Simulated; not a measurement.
## Zr on a Sn site in SnO2

All numbers are calculated (PBEsol, no spin polarisation, no spin-orbit coupling; PAW set soft_2, 420 eV, k-mesh 3×3×3), not measured.

The relaxed host crystal (Kohn–Sham gap 0.92 eV):

```
CELL_PARAMETERS angstrom
4.76844 0.00000 0.00000
0.00000 4.76844 0.00000
0.00000 0.00000 3.21240
ATOMIC_POSITIONS crystal
Sn 0.50000 0.50000 0.50000
Sn 0.00000 0.00000 0.00000
O 0.19375 0.80625 0.50000
O 0.80625 0.19375 0.50000
O 0.30625 0.30625 0.00000
O 0.69375 0.69375 0.00000
```

Supercell of 24 atoms, rows of the matrix [[-1,1,0],[-1,-1,0],[1,0,2]] times the cell vectors; Zr on a Sn site at (0.500, 0.500, 0.500) in fractions of the cell above. Atoms are relaxed at the host's cell. The cell loses 1 of its 8 Sn, so this is a heavily doped crystal.

Distances from the Zr atom (Å), by shell of the perfect crystal:

```
shell  perfect crystal    relaxed, charge 0
  6 O             2.07  2.08 (2.07 to 2.09)
```

```csv
charge,gap of the cell on the mesh (eV),carriers
0,1.48,none in the bands
```

On this mesh the host's own supercell has a gap of 0.92 eV.

Formation energy of the neutral defect: -4.90 eV, taking atoms from and to the elements' standard states (no corrections for gases), so it belongs to those chemical potentials alone.

A negative value doesn't mean that the atoms enter by themselves: with the elements as reservoirs, compounds of them would form first.

Caveats: semilocal functionals make gaps too small, which shifts levels too; small supercell, so energies and levels can be off by tenths of an eV; the atoms kept the symmetry of the start, so a distorted state could lie lower.

Zr replaces Sn as an isovalent cation: Zr(IV) has an empty d shell and supplies the same four valence electrons to the oxide framework, which fits the absence of carriers in the neutral cell. The two ions are also close in size, so the surrounding oxygen shell barely moves, from 2.07 Å to 2.07–2.09 Å.

The clearest electronic change is the wider gap, 1.48 eV against 0.92 eV for the host supercell. The conduction-band minimum of SnO2 is a dispersive state of Sn 5s character with an O antibonding admixture. Zr offers no comparably low s level, and its empty 4d states lie higher, so the substitution probably interrupts the Sn s network and pushes this edge up. At this concentration, that is an alloying effect rather than the signature of an isolated dopant.

The strongly negative formation energy of -4.90 eV mainly reflects the greater affinity of Zr for oxygen compared with Sn. Without aligned band energies, the gap alone doesn't show how much each edge moves.

Cost: 4 of the runs behind this (inputs of 6 to 24 atoms) needed 1.8 to 9.1 s of wall time each, on 8 threads of Arm Neoverse V2. Of these: PBEsol single point (24 atoms), 1.8 s; PBEsol cell relaxation (6 atoms), 4.1 s; PBEsol relaxation (24 atoms), 9.1 s. Launch command: `dft run input.yaml --threads 8 --pin off --max-ram 16384MiB --backend cpu --events-out ev --progress --plain --runs-dir out`. This isn't a like-for-like benchmark. The machines were shared, so the times are rough. The program was a development build.
